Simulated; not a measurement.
# NiCl2: a workflow

Computed with an electronic-structure code (plane waves, PAW, 420 eV cutoff): PBEsol, scalar-relativistic, collinear spin, Γ-centred 10×10×6 mesh, 0.05 eV Gaussian smearing. The datasets are the program's generated set soft_2.

The chain of runs began from a cell as deposited in COD, expanded in volume. The relaxation changed the space group from C2/m to R-3m (read at 0.02 Å), so the results may not describe the measured structure. The database's entry of this formula in the relaxed cell's space group, R-3m, not the entry of the start, has axes of 3.483 × 3.483 × 17.400 Å and 20.31 Å³/atom (1963), the relaxed one 3.418 × 3.418 × 18.295 Å and 20.57.

The first cell:

```xyz
3
Lattice="3.0505 -1.7777 0.0000 3.0505 1.7777 0.0000 -2.0432 0.0000 5.8011" Properties=species:S:1:pos:R:3 pbc="T T T"
Ni    0.0000    0.0000    0.0000
Cl   -0.0072    0.0000    4.3508
Cl    4.0649    0.0000    1.4503
```

Starting moments (μB, in the order of the atoms): 2.0, 0.0, 0.0.

The steps in volume:

```csv
run,level,k-mesh,kind,V (Å³/atom),P (GPa),E − E(final) (meV/atom),gap on the mesh (eV),largest moment (μB)
1,PBEsol,10×10×6,cell and atoms relaxed,20.57,0.0,0.0,0.89,1.44
```

The final structure (symmetry read at 0.01 Å). Symmetry: R-3m, No. 166, trigonal system. Conventional cell: a = 3.418 Å, b = 3.418 Å, c = 18.295 Å, α = 90.00°, β = 90.00°, γ = 120.00°. Around Ni (site symmetry -3m) lie 6 Cl at 2.36 Å. Cl (site symmetry 3m) is surrounded by 3 Ni at 2.36 Å. (Shells end 15 % past the nearest neighbour.)

```tsv
atom	site	symmetry	x	y	z
Ni	3a	-3m	0.0000	0.0000	0.0000
Cl	6c	3m	0.0000	0.0000	0.2630
```

At the final geometry the gap, band path included, is 0.89 eV and the site spin moments are Ni 1.44; Cl 0.22 μB. Against the elements' standard states, run alike and uncorrected, the formation energy is -0.67 eV/atom. The runs in the table took roughly 8 core-minutes.

**Why it comes out so.**

Within 0.6 eV of the edges the projected states are 64 % Ni 3d at the top of the valence band and 68 % Ni 3d at the bottom of the conduction band. The 3d shell leads at both edges but is strongly mixed, between the Mott–Hubbard and the charge-transfer pattern.

Shannon's ionic radii give a check on the bond lengths: Ni²⁺ with 6 neighbours 0.69 Å + Cl⁻ 1.81 Å (six-fold value) = 2.50 Å against a computed mean of 2.36 Å. The largest miss is -6 %; bonds shorter than the sum are usual where the bond is partly covalent, as with large, soft anions.

Kohn–Sham gaps of semilocal functionals lie under measured ones, often by a third or more. The run wasn't fully tested for a lower electronic state. Site moments are of spin, integrated over atomic spheres. The structure is built of weakly bound layers, and this functional has no dispersion term, so their spacing and all that hangs on it (volume, the soft elastic constants, low modes, dielectric constants) are poorly given. Only parallel moments were tried, so the real magnetic order may be another.
